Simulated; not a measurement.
**Ag: equation of state with B3LYP5**

Ag:

```
Ag
1.0
     0.00000    2.04275    2.04275
     2.04275    0.00000    2.04275
     2.04275    2.04275    0.00000
Ag
1
Cartesian
  0.0000 0.0000 0.0000
```

| Quantity | Value |
| --- | --- |
| Program | unnamed code |
| Task | equation of state |
| Functional | B3LYP5 |
| Potentials or basis | built-in PAW |
| Cutoff | 420 eV |
| Density cutoff | 1680 eV |
| k mesh | 6 × 6 × 6 |
| Occupations | fermi-dirac, width 0.05 eV |
| Spin | no spin polarisation |

```json
{"Equilibrium volume": "18.96 Å³/atom (rough: see the caveat)", "Bulk modulus": "106 GPa (rough)"}
```

Energy against volume, from the lowest point:
```
volume (Å³/atom)  energy (meV/atom)
          16.025             155.40
          16.366             116.02
          16.707              83.71
          17.048              54.75
          17.389              31.63
          17.730              13.60
          18.071               0.00
```

All runs of the series together: 70 s on 2 threads of Arm Neoverse N1, on a shared host.

Caveat: the k mesh is coarse (spacing up to 0.44 Å⁻¹), so the values aren't converged, least of all with exact exchange; the potentials were made for another functional, which shifts forces and pressure; the fit is doubtful: noisy points or a state that changes with volume; the minimum lies near or beyond the end of the volumes run.
